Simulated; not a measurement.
AlAs, 2 atoms in the cell. The structure is cubic, space group F-43m (No. 216). Conventional cell: a = 5.661 Å, b = 5.661 Å, c = 5.661 Å, α = 90.00°, β = 90.00°, γ = 90.00°. As (site symmetry -43m) has 4 Al at 2.45 Å as nearest neighbours. Al (site symmetry -43m) has 4 As at 2.45 Å as nearest neighbours. 

| Property | Result |
| --- | --- |
| Program | unnamed code |
| Task | single point |
| Functional | HSE06 |
| Potentials or basis | built-in PAW |
| Cutoff | 420 eV (not typed: the program's choice for these potentials) |
| k mesh | 4 × 4 × 4 |
| Occupations | fermi-dirac, width 0.05 eV |
| Spin | spin-orbit coupling, no magnetisation |

Potentials or basis: built-in PAW.

Launch:

```bash
$ dft run input.yaml --threads 2 --pin off --max-ram 5632MiB --backend cpu --events-out ev --progress --plain --runs-dir out
```

Hardware: 2 threads of Intel(R) Xeon(R) Processor @ 2.70GHz (shared host).

Problem. Estimate the wall time of this run.

Solution. It took 60 s on 2 threads of Intel(R) Xeon(R) Processor @ 2.70GHz, with other jobs on the host, peak memory 0.93 GiB. Counts: scf iterations 15, plane waves 893, k points 8, bands 26.
